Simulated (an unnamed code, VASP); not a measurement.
This is a calculation of CdF2 for VASP 6.6.1.

File INCAR:

```
SYSTEM = CdF2
  ALGO = Normal
  EDIFF = 1E-7
  ENCUT = 520
  GGA = PS
  ISIF = 2
  ISMEAR = -1
  LASPH = .True.
  LCHARG = .False.
  LREAL = .False.
  LWAVE = .False.
  NBANDS = 20
  NELM = 100
  PREC = Accurate
  SIGMA = 0.05
```

The input KPOINTS:

```
k-points
0
Gamma
  9 9 9
  0 0 0
```

Contents of POSCAR:

```
CdF2
1.0
    0.0000000000      2.6390049769      2.6390049769
    2.6390049769      0.0000000000      2.6390049769
    2.6390049769      2.6390049769      0.0000000000
Cd F
1 2
Direct
    0.0000000000      0.0000000000      0.0000000000
    0.7500000000      0.7500000000      0.7500000000
    0.2500000000      0.2500000000      0.2500000000
```

Potentials or basis: VASP PAW PBE potentials, release 64 (Cd, F).

Command:

```console
$ cat potpaw_PBE.64/Cd/POTCAR potpaw_PBE.64/F/POTCAR > POTCAR
$ mpirun -np 1 vasp_std > vasp.out
```

Q: Translate it to the unnamed code. Potentials there: unnamed-code PAW.

A: As run (the cutoff follows the program's own potentials):

The input input.yaml:

```yaml
crystal:
  lattice:
    - [0.0, 2.6390049769, 2.6390049769]
    - [2.6390049769, 0.0, 2.6390049769]
    - [2.6390049769, 2.6390049769, 0.0]
  atoms:
    - { symbol: Cd, position: [0.0, 0.0, 0.0] }
    - { symbol: F, position: [0.75, 0.75, 0.75] }
    - { symbol: F, position: [0.25, 0.25, 0.25] }
hamiltonian:
  xc: pbesol
  pseudopotentials: { kind: paw }
kpoints:
  mp_grid: { grid: [9, 9, 9] }
scf:
  occupations: { method: fermi_dirac, width: 0.05 }
output:
  forces: true
  stress: true
  eigenvalues: true
```

Potentials or basis: unnamed-code PAW.

The run is started by

```bash
$ dft run input.yaml --threads 2 --pin off --max-ram 5632MiB --backend cpu --events-out ev --progress --plain --runs-dir out
```

Both were run:

|  | VASP | unnamed code | unnamed code less VASP |
| --- | --- | --- | --- |
| gap on the k mesh at the Fermi level (eV) | 3.14 | 3.18 | +0.037 |
| least direct gap on the mesh (eV) | 3.52 | 3.55 | +0.036 |
| pressure (GPa) | 8.6 | 7.5 | -1.15 |

With one functional, cell and mesh, what is left measures potentials, basis and numerics. The two sets of potentials don't hold the same shells in valence.

Caveats: the PAW data sets were made with another functional, which shifts forces and pressure a little (VASP); an odd mesh through Γ misses points on the zone boundary, where band edges often lie (VASP); odd divisions of the mesh miss points on the zone boundary, where band edges often lie, so the gap on the mesh can be too wide (unnamed code); the pressure holds a Pulay correction of +0.7 GPa for the finite cutoff (unnamed code); the PAW data sets come from PBE, with cores solved anew for the run's functional, which leaves a small shift of forces and pressure (unnamed code).

Cost of the runs:

- unnamed code: 0.4 s of wall time on 2 threads of an AMD EPYC 9R45 (Zen 5), started by `dft run input.yaml --threads 2 --pin off --max-ram 5632MiB --backend cpu --events-out ev --progress --plain --runs-dir out`.

Each run was timed once on a shared host, so it is rough. A time includes anything else that the run computed. The unnamed code was a development build.
